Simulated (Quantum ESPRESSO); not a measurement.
The system is RbCl.

```
CELL_PARAMETERS angstrom
3.93597 0.00000 0.00000
0.00000 3.93597 0.00000
0.00000 0.00000 3.93597
ATOMIC_POSITIONS crystal
Rb 0.00000 0.00000 0.00000
Cl 0.50000 0.50000 0.50000
```

Measurements of this composition are mostly on another form, of space group No. 225.

* Program: Quantum ESPRESSO 7.5
* Task: single point
* Functional: PBE
* Potentials or basis: SSSP 1.3 efficiency PBE
* Cutoff: 816 eV
* Density cutoff: 5987 eV
* k mesh: 7 × 7 × 7
* Occupations: fermi-dirac, width 0.05 eV
* Spin: no spin polarisation

On this cell: pressure 0.9 GPa; largest force zero by symmetry; band gap on the k mesh 4.99 eV, indirect (least direct gap 5.06 eV).

The same run follows on a disturbed copy (atoms moved at random, drawn with an rms of 0.05 Å):

```
Rb Cl
1.0
     3.93597    0.00000    0.00000
     0.00000    3.93597    0.00000
     0.00000    0.00000    3.93597
Rb Cl
1 1
Cartesian
  0.0272 0.0395 -0.0233
  1.9982 2.0258 2.0123
```

Q: What changes?

A: The energy moves by +1.1 meV/atom; pressure 1.0 GPa; largest force 0.063 eV/Å; band gap on the k mesh 4.99 eV, indirect (least direct gap 5.06 eV).

Forces in eV/Å, atoms in the order of the input:
```
Rb   0.003  0.017  0.060
Cl  -0.003 -0.017 -0.060
```

Caveats: an odd mesh through Γ misses points on the zone boundary, where band edges often lie.

Of two timed runs behind this (PBE single point; inputs of 2 atoms), the shorter took 15 s of wall time and the longer 85 s, on one thread of Intel Xeon Platinum 8488C (Sapphire Rapids). Launch command: `OMP_NUM_THREADS=1 pw.x -in pw.in > pw.out`. The hosts were shared with other jobs, which can slow a run.
